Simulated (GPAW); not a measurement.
LuN:

```xyz
2
Lattice="0.0000 2.3830 2.3830 2.3830 0.0000 2.3830 2.3830 2.3830 0.0000" Properties=species:S:1:pos:R:3 pbc="T T T"
Lu    0.0000    0.0000    0.0000
N     2.3830    2.3830    2.3830
```

```yaml
Program: GPAW 26.7.0
Task: single point
Functional: PBE
Potentials_or_basis: GPAW PAW data sets (gpaw-data 1.2.1)
Cutoff: 800 eV
Basis: pw
k_mesh: 10 × 10 × 10
Occupations: fermi-dirac, width 0.05 eV
Spin: no spin polarisation
```

On this cell: pressure -0.5 GPa; largest force zero by symmetry; band gap on the k mesh none (metal or under the smearing width).

The same run follows on a disturbed copy (atoms moved at random, drawn with an rms of 0.05 Å):

```
Lu N
1.0
     0.00000    2.38300    2.38300
     2.38300    0.00000    2.38300
     2.38300    2.38300    0.00000
Lu N
1 1
Direct
  0.98868 0.99283 0.00658
  0.50638 0.50936 0.48642
```

Problem. What changes?

Solution. The energy (extrapolated to zero smearing) moves by +4.0 meV/atom; pressure -0.2 GPa; largest force 0.217 eV/Å; band gap on the k mesh none (metal or under the smearing width).

Forces in eV/Å, atoms in the order of the input:
```
Lu  -0.019 -0.013  0.215
N    0.019  0.013 -0.215
```

Stress tensor (GPa, compression positive):
```
-0.74  0.00  0.02
 0.00 -0.75  0.01
 0.02  0.01  0.87
```

Caveats: one-centre terms of the f shell are cut off.

Cost: of two timed runs behind this (PBE single point; inputs of 2 atoms), the shorter took 40 s of wall time and the longer 6.3 min, on one thread of Arm Neoverse V2. The hosts were shared with other jobs, which can slow a run.
